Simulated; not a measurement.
# TaRu (Pm-3m): reference runs

How does TaRu come out in PBE? The cell is run as given and disturbed, then over a range of volumes.

Program: an electronic-structure code. These are calculated values, not measurements. Logs are shortened: lines on timing, memory, paths and dates and some standing lists are left out, and cuts for length are marked.

**1. Starting point**

Symmetry: Pm-3m, No. 221, cubic system. Conventional cell: a = 3.187 Å, b = 3.187 Å, c = 3.187 Å, α = 90.00°, β = 90.00°, γ = 90.00°. Around Ta (site symmetry m-3m) lie 8 Ru at 2.76 Å. Ru (site symmetry m-3m) has 8 Ta at 2.76 Å as nearest neighbours.

**2. Single point, PBE**

File input.yaml:

```yaml
crystal:
  lattice:
    - [3.187, 0.0, 0.0]
    - [0.0, 3.187, 0.0]
    - [0.0, 0.0, 3.187]
  atoms:
    - { symbol: Ta, position: [0.5, 0.5, 0.5] }
    - { symbol: Ru, position: [0.0, 0.0, 0.0] }
hamiltonian:
  xc: pbe
  pseudopotentials: { kind: paw }
kpoints:
  mp_grid: { grid: [8, 8, 8] }
scf:
  occupations: { method: fermi_dirac, width: 0.05 }
output:
  forces: true
  stress: true
  eigenvalues: true
```

Potentials or basis: built-in PAW.

The run is started by

```bash
dft run input.yaml --threads 2 --pin off --max-ram 5120MiB --backend cpu --events-out ev --progress --plain --runs-dir out
```

Log:

```text
Warning: RAYON_NUM_THREADS=2 ignored (pool sized by the plan → 2); use --threads N
Engine: dft, x86_64-unknown-linux-gnu
Pseudopotentials: kind: paw
Pseudopotential: Ta, paw, valence charge 13, recommended cutoff 420 eV (normal), Ta.paw
Pseudopotential: Ru, paw, valence charge 16, recommended cutoff 420 eV (normal), Ru.paw
Functional definition: PBE
  parameter kappa = 0.804
  parameter beta = 0.06672455060314922
  exchange = pbe_x(kappa = kappa, mu = beta*pi^2/3)
  correlation = pbe_c(beta = beta)
Crystal: 2 atoms, lattice volume = 32.370 Å³
Basis set: ecut = 420 eV, 619 PW (Γ), exchange–correlation on 48×48×48 points (8 copies of the dense FFT grid, shifted against one another)
Bands: 19, of which v1, the nominal top of the filled ones, is band 15 counted from 1 (14 counted from 0)
Symmetry: 48 space group operations
Space group: Pm-3m (ITA 221), of the structure as read, at distance tolerance 3.2e-5 Å
k-points: 35 of 512
Non-local potential: Ta, projectors of the file, l = 0: 3, l = 1: 2, l = 2: 2, l = 3: 1
Non-local potential: Ru, projectors of the file, l = 0: 3, l = 1: 2, l = 2: 2, l = 3: 1
PAW form: soft (Blöchl's): semilocal exchange-correlation on the pseudo side does not see the compensation charge
PAW one-centre angular grid: Ta, 590 points (default); XC on 64 Gauss nodes
PAW one-centre angular grid: Ru, 590 points (default); XC on 64 Gauss nodes
Initial density: superposition of atomic densities (neutral atoms: chi_scale 0, normalization atom), corrected by the library's trained network
Initial wavefunctions: pseudopotential atomic-orbital guess
Functional: x = pbe(κ = 0.804, μ = 0.2195149727645171), c = pbe(β = 0.06672455060314922)
SCF iter   1: F=—  HF=-15811.494517 eV  |F-HF|=—  |Δ(HF+E_count)|=         —  Δρ=2.98e-3  dr2=3.10e-3  ethr=1.77e-3  ⟨swp⟩=5.5  Hψ=2856  notcnv=0
preconditioner: auto → none  [metal: Δε(μ)=0.040 eV  Ē_g=5.415 eV  σ=0.050 eV  W_gap=0.19  n_scr=6 (ndim 8)  ℏωp=23.5 eV  f_vac=0.000  D(μ)=3.40/eV (n_scr^D=32)  sad-step TF]
SCF iter   2: F=—  HF=-15811.495574 eV  |F-HF|=—  |Δ(HF+E_count)|=   1.06e-3  Δρ=2.25e-3  dr2=2.42e-3  ethr=1.07e-5  ⟨swp⟩=2.0  Hψ=1354  notcnv=0
SCF iter   3: F=—  HF=-15811.495387 eV  |F-HF|=—  |Δ(HF+E_count)|=   1.86e-4  Δρ=5.45e-4  dr2=5.90e-5  ethr=8.36e-6  ⟨swp⟩=1.1  Hψ=668  notcnv=0
SCF iter   4: F=—  HF=-15811.495358 eV  |F-HF|=—  |Δ(HF+E_count)|=   2.86e-5  Δρ=2.46e-4  dr2=1.94e-5  ethr=2.04e-7  ⟨swp⟩=2.0  Hψ=1182  notcnv=0
SCF iter   5: F=—  HF=-15811.495359 eV  |F-HF|=—  |Δ(HF+E_count)|=   1.96e-7  Δρ=3.88e-5  dr2=2.14e-7  ethr=6.68e-8  ⟨swp⟩=1.1  Hψ=686  notcnv=0
SCF iter   6: F=-15811.495359 eV  HF=-15811.495359 eV  |F-HF|=1.49e-8  |Δ(HF+E_count)|=   7.62e-8  Δρ=9.18e-6  dr2=2.08e-8  ethr=3.45e-10  ⟨swp⟩=4.9  Hψ=2578  notcnv=0
SCF 1 converged in 6 iterations: F = -15811.495359 eV  dr2 = 2.08e-8
SCF converged after 6 iterations
Free energy (F): -15811.495359 eV
Harris-Foulkes:  -15811.495359 eV  (|F-HF|=1.49e-8)
Internal energy: -15811.468210 eV  (E = F + TS)
E sigma→0 (E₀):  -15811.481784 eV
Entropy (-TS):   -0.027149 eV (-13.574 meV/atom)
Fermi energy:    21.102190 eV
--- Per-component energies (eV) ---
  E_band       = -187.258581
  E_kinetic    = 878.925029
  E_local      = -1961.663139  (includes V_loc(G=0)·N_el)
  E_nonlocal   = 357.219043
  E_hartree    = 657.864657
  E_xc         = -408.753984
  E_vxc        = -442.889328  (∫ρ·V_xc dr)
  E_paw        = -11857.238605  (= ΣΔE_a)
  E_vpaw       = -334.576576  (= ΣTr[D̂ρ^β])
  E_aug_tail   = -0.000057  (compensation charges beyond the density's cutoff)
  E_ewald      = -3477.821154
  E_smearing   = -0.027149  (= −TS)
  E_closure    = -0.000000  (closes the sum)
  Σ components = -15811.495359   (vs F -15811.495359, Δ=0.00e0)
--- Forces (eV/Å), atoms counted from 1 ---
  atom   1  Ta     0.00000000     0.00000000    -0.00000000
  atom   2  Ru    -0.00000000     0.00000000     0.00000000
  max |Σ_I F_I| component: 2.16e-29 eV/Å
--- Stress (GPa, compression-positive) ---
       -2.742861       0.000000       0.000000
        0.000000      -2.742861       0.000000
        0.000000       0.000000      -2.742861
  P = ⅓ Tr σ = -2.7429 GPa (-27.429 kbar)
--- Band table (eV; the first three rows and the last of 35) ---
  k-point 0: bands = ["-52.0546", "-47.5835", "-22.0331", "-22.0331", "-22.0331", "-13.9294", "-13.9294", "-13.9294", "12.3213", "15.2935", "15.2935", "18.7569", "18.7569", "18.7569", "22.0799", "22.0799", "25.0741", "25.0741", "25.0741"]
  k-point 1: bands = ["-52.0534", "-47.5823", "-22.0463", "-22.0306", "-22.0306", "-13.9770", "-13.9294", "-13.9294", "12.6607", "15.4646", "15.5454", "18.7286", "18.7286", "18.8680", "21.6958", "22.2123", "24.0949", "24.0949", "24.8445"]
  k-point 2: bands = ["-52.0503", "-47.5793", "-22.0781", "-22.0245", "-22.0245", "-14.0902", "-13.9294", "-13.9294", "13.6014", "15.9632", "16.1496", "18.6910", "18.6910", "19.1688", "20.7201", "22.4491", "22.6081", "22.6081", "24.2692"]
  k-point 34: bands = ["-52.0330", "-47.5502", "-22.1071", "-22.1071", "-22.1071", "-14.1888", "-14.1888", "-14.1888", "17.3758", "17.3758", "17.3758", "18.1744", "18.1744", "18.1744", "20.8234", "20.8234", "25.2843", "25.2843", "28.0405"]
```

It took 0.45 s on 2 threads of Intel Xeon 6975P-C (Granite Rapids), shared host; peak memory 0.35 GiB.

Results:

| Item | Value |
| --- | --- |
| Free energy | -15811.4954 eV |
| Pressure | -2.7 GPa |
| Band gap on the k mesh | none (metal or under the smearing width) |

**3. Single point, PBE (atoms moved at random, drawn with an rms of 0.05 Å)**

Changes to input.yaml since step 2:

```diff
@@ -6,4 +6,4 @@
   atoms:
-    - { symbol: Ta, position: [0.5, 0.5, 0.5] }
-    - { symbol: Ru, position: [0.0, 0.0, 0.0] }
+    - { symbol: Ta, position: [0.484248, 0.499521, 0.50697] }
+    - { symbol: Ru, position: [-0.002346, -0.016601, 0.006169] }
 hamiltonian:
```

Potentials or basis: built-in PAW.

The run is started by

```bash
dft run input.yaml --threads 2 --pin off --max-ram 5120MiB --backend cpu --events-out ev --progress --plain --runs-dir out
```

Run time: 3.2 s. Hardware: 2 threads of Intel Xeon 6975P-C (Granite Rapids), shared host; peak memory 0.49 GiB.

It converged, with:

- Free energy: -15811.4866 eV
- Pressure: -2.5 GPa
- Largest force: 0.262 eV/Å
- Band gap on the k mesh: none (metal or under the smearing width)

Forces in eV/Å, atoms in the order of the input:
```
Ta   0.169 -0.199 -0.010
Ru  -0.169  0.200  0.010
```

Stress tensor (GPa, compression positive):
```
-2.50 -0.12  0.00
-0.12 -2.63  0.01
 0.00  0.01 -2.23
```

Levels at points of the mesh, in eV from the Fermi level:
| k point | band 10 | band 11 | band 12 | band 13 | band 14 | band 15 | band 16 | band 17 | band 18 | band 19 |
| --- | --- | --- | --- | --- | --- | --- | --- | --- | --- | --- |
| (0.00, 0.00, 0.00) | -5.81 | -5.80 | -2.36 | -2.33 | -2.33 | 0.95 | 0.98 | 3.95 | 3.96 | 4.00 |
| (0.00, 0.00, -0.50) | -4.67 | -3.81 | -2.66 | -2.36 | -1.99 | -1.43 | 0.01 | 0.04 | 0.79 | 2.28 |
| (0.00, -0.50, 0.00) | -4.67 | -3.83 | -2.52 | -2.35 | -2.10 | -1.41 | -0.01 | 0.00 | 0.77 | 2.29 |
| (0.00, -0.50, -0.50) | -5.85 | -4.00 | -4.00 | -0.36 | 0.05 | 0.48 | 0.54 | 1.60 | 4.01 | 4.22 |
| (-0.50, 0.00, 0.00) | -4.67 | -3.83 | -2.57 | -2.35 | -2.06 | -1.42 | 0.00 | 0.01 | 0.78 | 2.29 |
| (-0.50, 0.00, -0.50) | -5.85 | -4.00 | -4.00 | -0.36 | 0.05 | 0.48 | 0.53 | 1.59 | 4.01 | 4.21 |
| (-0.50, -0.50, 0.00) | -5.85 | -4.01 | -4.01 | -0.36 | 0.03 | 0.49 | 0.54 | 1.63 | 4.01 | 4.25 |
| (-0.50, -0.50, -0.50) | -3.72 | -3.72 | -2.92 | -2.91 | -2.91 | -0.28 | -0.28 | 4.19 | 4.19 | 6.92 |

**4. Single point, PBE, 15.21 Å³/atom (volume scaled by 0.94)**

File input.yaml:

```yaml
crystal:
  lattice:
    - [3.1219409285, 0.0, 0.0]
    - [0.0, 3.1219409285, 0.0]
    - [0.0, 0.0, 3.1219409285]
  atoms:
    - { symbol: Ta, position: [0.5, 0.5, 0.5] }
    - { symbol: Ru, position: [0.0, 0.0, 0.0] }
hamiltonian:
  xc: pbe
  pseudopotentials: { kind: paw }
kpoints:
  mp_grid: { grid: [8, 8, 8] }
scf:
  occupations: { method: fermi_dirac, width: 0.05 }
output:
  forces: true
  stress: true
  eigenvalues: true
  write_density: true
  write_potential: true
  elf: true
  volumetric_format: npy
```

The run is started by

```bash
dft run input.yaml --threads 2 --pin off --max-ram 5120MiB --backend cpu --events-out ev --progress --plain --runs-dir out
```

Run time: 0.59 s. Hardware: 2 threads of Intel Xeon 6975P-C (Granite Rapids), shared host; peak memory 0.36 GiB.

The run converged. Its results:

```
Free energy            : -15811.4314 eV
Pressure               : 14.2 GPa
Band gap on the k mesh : none (metal or under the smearing width)
```

**5. Single point, PBE, 15.54 Å³/atom (volume scaled by 0.96)**

Changes to input.yaml since step 4:

```diff
@@ -2,5 +2,5 @@
   lattice:
-    - [3.1219409285, 0.0, 0.0]
-    - [0.0, 3.1219409285, 0.0]
-    - [0.0, 0.0, 3.1219409285]
+    - [3.1439271524, 0.0, 0.0]
+    - [0.0, 3.1439271524, 0.0]
+    - [0.0, 0.0, 3.1439271524]
   atoms:
```

The run is started by

```bash
dft run input.yaml --threads 2 --pin off --max-ram 5120MiB --backend cpu --events-out ev --progress --plain --runs-dir out
```

Wall time 0.56 s (2 threads of Intel Xeon 6975P-C (Granite Rapids), shared host); peak memory 0.36 GiB.

Results (log left out):

```
Free energy            : -15811.4759 eV
Pressure               : 7.9 GPa
Band gap on the k mesh : none (metal or under the smearing width)
```

**6. Single point, PBE, 15.86 Å³/atom (volume scaled by 0.98)**

Changes to input.yaml since step 5:

```diff
@@ -2,5 +2,5 @@
   lattice:
-    - [3.1439271524, 0.0, 0.0]
-    - [0.0, 3.1439271524, 0.0]
-    - [0.0, 0.0, 3.1439271524]
+    - [3.1656100938, 0.0, 0.0]
+    - [0.0, 3.1656100938, 0.0]
+    - [0.0, 0.0, 3.1656100938]
   atoms:
```

Potentials or basis: built-in PAW.

The run is started by

```bash
dft run input.yaml --threads 2 --pin off --max-ram 5120MiB --backend cpu --events-out ev --progress --plain --runs-dir out
```

Log:

```text
Warning: RAYON_NUM_THREADS=2 ignored (pool sized by the plan → 2); use --threads N
[... 9 set-up lines as earlier in the session ...]
Crystal: 2 atoms, lattice volume = 31.723 Å³
Basis set: ecut = 420 eV, 619 PW (Γ), exchange–correlation on 48×48×48 points (8 copies of the dense FFT grid, shifted against one another)
Bands: 19, of which v1, the nominal top of the filled ones, is band 15 counted from 1 (14 counted from 0)
[... 2 set-up lines as earlier in the session ...]
k-points: 35 of 512
[... 8 set-up lines as earlier in the session ...]
SCF iter   1: F=—  HF=-15811.495550 eV  |F-HF|=—  |Δ(HF+E_count)|=         —  Δρ=2.43e-3  dr2=1.29e-3  ethr=1.77e-3  ⟨swp⟩=5.5  Hψ=2859  notcnv=0
preconditioner: auto → none  [metal: Δε(μ)=0.025 eV  Ē_g=5.544 eV  σ=0.050 eV  W_gap=0.12  n_scr=6 (ndim 8)  ℏωp=23.8 eV  f_vac=0.000  D(μ)=3.30/eV (n_scr^D=32)  sad-step TF]
SCF iter   2: F=—  HF=-15811.496503 eV  |F-HF|=—  |Δ(HF+E_count)|=   9.52e-4  Δρ=1.63e-3  dr2=8.64e-4  ethr=4.45e-6  ⟨swp⟩=2.1  Hψ=1385  notcnv=0
SCF iter   3: F=—  HF=-15811.496431 eV  |F-HF|=—  |Δ(HF+E_count)|=   7.17e-5  Δρ=3.45e-4  dr2=5.77e-5  ethr=2.98e-6  ⟨swp⟩=2.1  Hψ=840  notcnv=0
SCF iter   4: F=—  HF=-15811.496422 eV  |F-HF|=—  |Δ(HF+E_count)|=   9.01e-6  Δρ=7.88e-5  dr2=2.70e-6  ethr=1.99e-7  ⟨swp⟩=1.6  Hψ=767  notcnv=0
iter 5 did not close the SCF: its close was put off for the readings that it lacked (scf_convergence_deferred on its scf_iter line)
SCF iter   5: F=-15811.496422 eV  HF=-15811.496422 eV  |F-HF|=9.55e-10  |Δ(HF+E_count)|=   4.62e-7  Δρ=2.03e-5  dr2=2.19e-8  ethr=9.32e-9  ⟨swp⟩=2.1  Hψ=1006  notcnv=0
SCF iter   6: F=-15811.496422 eV  HF=-15811.496422 eV  |F-HF|=3.17e-10  |Δ(HF+E_count)|=   4.49e-9  Δρ=4.57e-6  dr2=1.98e-9  ethr=7.55e-11  ⟨swp⟩=5.5  Hψ=3725  notcnv=0
SCF 1 converged in 6 iterations: F = -15811.496422 eV  dr2 = 1.98e-9
SCF converged after 6 iterations
Free energy (F): -15811.496422 eV
Harris-Foulkes:  -15811.496422 eV  (|F-HF|=3.17e-10)
Internal energy: -15811.470034 eV  (E = F + TS)
E sigma→0 (E₀):  -15811.483228 eV
Entropy (-TS):   -0.026388 eV (-13.194 meV/atom)
Fermi energy:    21.606438 eV
--- Per-component energies (eV) ---
  E_band       = -173.781152
  E_kinetic    = 880.532731
  E_local      = -1929.497754  (includes V_loc(G=0)·N_el)
  E_nonlocal   = 357.489730
  E_hartree    = 648.089046
  E_xc         = -409.334899
  E_vxc        = -443.669609  (∫ρ·V_xc dr)
  E_paw        = -11857.428202  (= ΣΔE_a)
  E_vpaw       = -334.815881  (= ΣTr[D̂ρ^β])
  E_aug_tail   = -0.000028  (compensation charges beyond the density's cutoff)
  E_ewald      = -3501.320659
  E_smearing   = -0.026388  (= −TS)
  E_closure    = 0.000000  (closes the sum)
  Σ components = -15811.496422   (vs F -15811.496422, Δ=0.00e0)
--- Forces (eV/Å), atoms counted from 1 ---
  atom   1  Ta     0.00000000     0.00000000     0.00000000
  atom   2  Ru    -0.00000000    -0.00000000    -0.00000000
  max |Σ_I F_I| component: 1.45e-30 eV/Å
--- Stress (GPa, compression-positive) ---
        2.306321       0.000000       0.000000
        0.000000       2.306321       0.000000
        0.000000       0.000000       2.306321
  P = ⅓ Tr σ = 2.3063 GPa (23.063 kbar)
--- Band table (eV; the first three rows and the last of 35) ---
  k-point 0: bands = ["-51.5916", "-47.0343", "-21.5736", "-21.5736", "-21.5736", "-13.3853", "-13.3853", "-13.3853", "12.7135", "15.6294", "15.6294", "19.1950", "19.1950", "19.1950", "22.6028", "22.6028", "25.6894", "25.6894", "25.6894"]
  k-point 1: bands = ["-51.5902", "-47.0330", "-21.5879", "-21.5708", "-21.5708", "-13.4368", "-13.3854", "-13.3854", "13.0607", "15.8042", "15.8915", "19.1661", "19.1661", "19.3088", "22.2035", "22.7410", "24.6756", "24.6756", "25.4505"]
  k-point 2: bands = ["-51.5868", "-47.0297", "-21.6222", "-21.5641", "-21.5641", "-13.5594", "-13.3858", "-13.3858", "14.0207", "16.3135", "16.5237", "19.1287", "19.1287", "19.6175", "21.1933", "22.9931", "23.1451", "23.1451", "24.8533"]
  k-point 34: bands = ["-51.5675", "-46.9977", "-21.6536", "-21.6536", "-21.6536", "-13.6661", "-13.6661", "-13.6661", "17.8040", "17.8040", "17.8040", "18.6083", "18.6083", "18.6083", "21.3240", "21.3240", "25.9035", "25.9035", "28.6979"]
```

v_z.tsv:

```text
# z_ang	v_es[eV]	v_tot[eV]
# format = dft-planar-average/11
# xc	pbe
# density_cutoff_ev	1680
# datasets	Ta=:simpson_from_first_knot:soft	Ru=:simpson_from_first_knot:soft
# lattice	3.165610094	0.000000000	0.000000000
# lattice	0.000000000	3.165610094	0.000000000
# lattice	0.000000000	0.000000000	3.165610094
# sites	2
# site	73	1.582805047	1.582805047	1.582805047
# site	44	0.000000000	0.000000000	0.000000000
0.000000	3.508782e0	-1.049068e1
0.131900	4.091945e0	-9.849897e0
0.263801	5.690609e0	-8.064458e0
0.395701	7.926597e0	-5.468628e0
0.527602	1.025086e1	-2.680726e0
0.659502	1.204352e1	-5.009791e-1
[... 16 lines left out ...]
2.901809	5.690609e0	-8.064458e0
3.033710	4.091945e0	-9.849897e0
```

It took 0.6 s on 2 threads of Intel Xeon 6975P-C (Granite Rapids), shared host; peak memory 0.36 GiB.

Results:

| Quantity | Value |
| --- | --- |
| Free energy | -15811.4964 eV |
| Pressure | 2.3 GPa |
| Band gap on the k mesh | none (metal or under the smearing width) |

**7. Single point, PBE, 16.19 Å³/atom**

File input.yaml:

```yaml
crystal:
  lattice:
    - [3.187, 0.0, 0.0]
    - [0.0, 3.187, 0.0]
    - [0.0, 0.0, 3.187]
  atoms:
    - { symbol: Ta, position: [0.5, 0.5, 0.5] }
    - { symbol: Ru, position: [0.0, 0.0, 0.0] }
hamiltonian:
  xc: pbe
  pseudopotentials: { kind: paw }
kpoints:
  mp_grid: { grid: [8, 8, 8] }
scf:
  occupations: { method: fermi_dirac, width: 0.05 }
output:
  forces: true
  stress: true
  eigenvalues: true
```

The run is started by

```bash
dft run input.yaml --threads 2 --pin off --max-ram 5120MiB --backend cpu --events-out ev --progress --plain --runs-dir out
```

It took 0.45 s on 2 threads of Intel Xeon 6975P-C (Granite Rapids), shared host; peak memory 0.35 GiB.

The run converged. Its results:

```yaml
Free_energy: -15811.4954 eV
Pressure: -2.7 GPa
Band_gap_on_the_k_mesh: none (metal or under the smearing width)
```

**8. Single point, PBE, 16.51 Å³/atom (volume scaled by 1.02)**

Changes to input.yaml since step 7:

```diff
@@ -2,5 +2,5 @@
   lattice:
-    - [3.187, 0.0, 0.0]
-    - [0.0, 3.187, 0.0]
-    - [0.0, 0.0, 3.187]
+    - [3.2081065754, 0.0, 0.0]
+    - [0.0, 3.2081065754, 0.0]
+    - [0.0, 0.0, 3.2081065754]
   atoms:
```

The run is started by

```bash
dft run input.yaml --threads 2 --pin off --max-ram 5120MiB --backend cpu --events-out ev --progress --plain --runs-dir out
```

Wall time 0.46 s (2 threads of Intel Xeon 6975P-C (Granite Rapids), shared host); peak memory 0.35 GiB.

The run converged. Its results:

| Quantity | Value |
| --- | --- |
| Free energy | -15811.4749 eV |
| Pressure | -7.3 GPa |
| Band gap on the k mesh | none (metal or under the smearing width) |

**9. Single point, PBE, 16.83 Å³/atom (volume scaled by 1.04)**

Changes to input.yaml since step 8:

```diff
@@ -2,5 +2,5 @@
   lattice:
-    - [3.2081065754, 0.0, 0.0]
-    - [0.0, 3.2081065754, 0.0]
-    - [0.0, 0.0, 3.2081065754]
+    - [3.22893902, 0.0, 0.0]
+    - [0.0, 3.22893902, 0.0]
+    - [0.0, 0.0, 3.22893902]
   atoms:
```

Potentials or basis: built-in PAW.

The run is started by

```bash
dft run input.yaml --threads 2 --pin off --max-ram 5120MiB --backend cpu --events-out ev --progress --plain --runs-dir out
```

It took 0.52 s on 2 threads of Intel Xeon 6975P-C (Granite Rapids), shared host; peak memory 0.35 GiB.

The run converged. Its results:

| Quantity | Value |
| --- | --- |
| Free energy | -15811.4372 eV |
| Pressure | -11.3 GPa |
| Band gap on the k mesh | none (metal or under the smearing width) |

**10. Single point, PBE, 17.16 Å³/atom (volume scaled by 1.06)**

Changes to input.yaml since step 9:

```diff
@@ -2,5 +2,5 @@
   lattice:
-    - [3.22893902, 0.0, 0.0]
-    - [0.0, 3.22893902, 0.0]
-    - [0.0, 0.0, 3.22893902]
+    - [3.2495060651, 0.0, 0.0]
+    - [0.0, 3.2495060651, 0.0]
+    - [0.0, 0.0, 3.2495060651]
   atoms:
```

The run is started by

```bash
dft run input.yaml --threads 2 --pin off --max-ram 5120MiB --backend cpu --events-out ev --progress --plain --runs-dir out
```

Run time: 0.46 s. Hardware: 2 threads of Intel Xeon 6975P-C (Granite Rapids), shared host; peak memory 0.36 GiB.

Results (log left out):

| Property | Result |
| --- | --- |
| Free energy | -15811.3839 eV |
| Pressure | -15.0 GPa |
| Band gap on the k mesh | none (metal or under the smearing width) |

**11. Equation of state, PBE**

This step only gathers the single runs of the series.

Results:

```yaml
Equilibrium_volume: 16.00 Å³/atom
Bulk_modulus: 251 GPa
Pressure_derivative_of_the_bulk_modulus: 4.4
```

Energy against volume, from the lowest point:
| volume (Å³/atom) | energy (meV/atom) |
| --- | --- |
| 15.214 | 32.50 |
| 15.538 | 10.25 |
| 15.861 | 0.00 |
| 16.185 | 0.53 |
| 16.509 | 10.74 |
| 16.833 | 29.61 |
| 17.156 | 56.27 |

**12. The runs side by side**

| task | cell | gap on the mesh (eV) | pressure (GPa) |
| --- | --- | --- | --- |
| single point | as given | none | -2.7 |
| single point | atoms moved at random, drawn with an rms of 0.05 Å | none | -2.5 |
| equation of state | as given | - | - |

Alike in all rows: level PBE; potentials or basis built-in PAW; no spin polarisation; k mesh 8 × 8 × 8; cutoff (eV) 420; smearing fermi-dirac 0.05 eV.

Total energies depend on the potentials used, so only differences within one code and one set of settings carry meaning.
